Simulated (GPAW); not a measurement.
Crystal: ZnPt.

```
Pt Zn
1.0
     2.86400    0.00000    0.00000
     0.00000    2.86400    0.00000
     0.00000    0.00000    3.51000
Pt Zn
1 1
Cartesian
  0.0000 0.0000 0.0000
  1.4320 1.4320 1.7550
```

Base run:

* Program: GPAW 26.7.0
* Functional: LDA
* Potentials or basis: the program's PAW data sets (release 1.2.1) made for this functional
* Cutoff: 600 eV
* Basis: pw
* k mesh: 9 × 9 × 8
* Occupations: fermi-dirac, width 0.05 eV
* Spin: no spin polarisation

Its results: pressure -11.4 GPa.

After a change of settings the same cell gave: pressure 5.6 GPa. Which change was it?
A. functional from LDA to BLYP; potentials or basis from the program's PAW data sets (release 1.2.1) made for this functional to PAW data sets generated in the run's folder for this functional
B. functional from LDA to PBEsol; potentials or basis from the program's PAW data sets (release 1.2.1) made for this functional to PAW data sets generated in the run's folder for this functional
C. functional from LDA to RPBE
D. functional from LDA to revPBE

D.

revPBE binds less tightly than LDA, so the same cell stands under more pressure.

Runs at the PBE level aren't shown here.

Wall times with 2 atoms in the input: LDA band structure, 41 s; BLYP band structure, 46 s; revPBE band structure, 46 s; RPBE band structure, 47 s; PBEsol band structure, 48 s. They ran on one thread of Arm Neoverse V2. Each time covers all that its run computed. The hosts were shared, so the times are rough.
